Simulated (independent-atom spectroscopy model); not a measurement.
Photoelectron survey of RhPb₂

Material: RhPb₂, density 13.272 g/cm³ (from a cell in the Crystallography Open Database). Simulated survey. Each area is atoms × Dirac-Hartree-Slater cross section × dipole angular factor (unpolarised light) × TPP-2M mean free path, with flat transmission and tabulated elemental binding energies, so there are no chemical shifts. The TPP-2M gap parameter is set to 0, which shortens the paths if the solid is an insulator. Listed are full shells bound by more than 14 eV, with kinetic energy above 150 eV and area above 1 % of the strongest (a doublet is listed only if both partners pass the cuts on binding and kinetic energy, and then whole if its stronger partner passes 1 %); Auger lines and the 2s levels of N, O and F are left out, and shallow levels are bands in real solids.

Conditions: photon energy 1486.7 eV, 45° between source and analyser.

| binding energy (eV) | assignment | relative intensity |
| --- | --- | --- |
| 18.1 | Pb 5d5/2 | 12.7 |
| 20.7 | Pb 5d3/2 | 9.1 |
| 47.3 | Rh 4p3/2 | 4.3 |
| 50.5 | Rh 4p1/2 | 2.2 |
| 81.4 | Rh 4s | 2.0 |
| 83.3 | Pb 5p3/2 | 10.1 |
| 106.4 | Pb 5p1/2 | 3.9 |
| 136.9 | Pb 4f7/2 | 100.0 |
| 141.7 | Pb 4f5/2 | 78.4 |
| 147.0 | Pb 5s | 3.8 |
| 307.2 | Rh 3d5/2 | 28.6 |
| 311.9 | Rh 3d3/2 | 19.7 |
| 412.2 | Pb 4d5/2 | 85.6 |
| 434.3 | Pb 4d3/2 | 58.5 |
| 496.5 | Rh 3p3/2 | 20.9 |
| 521.3 | Rh 3p1/2 | 10.4 |
| 628.1 | Rh 3s | 6.8 |
| 643.5 | Pb 4p3/2 | 34.7 |
| 761.9 | Pb 4p1/2 | 10.3 |
| 891.8 | Pb 4s | 7.9 |
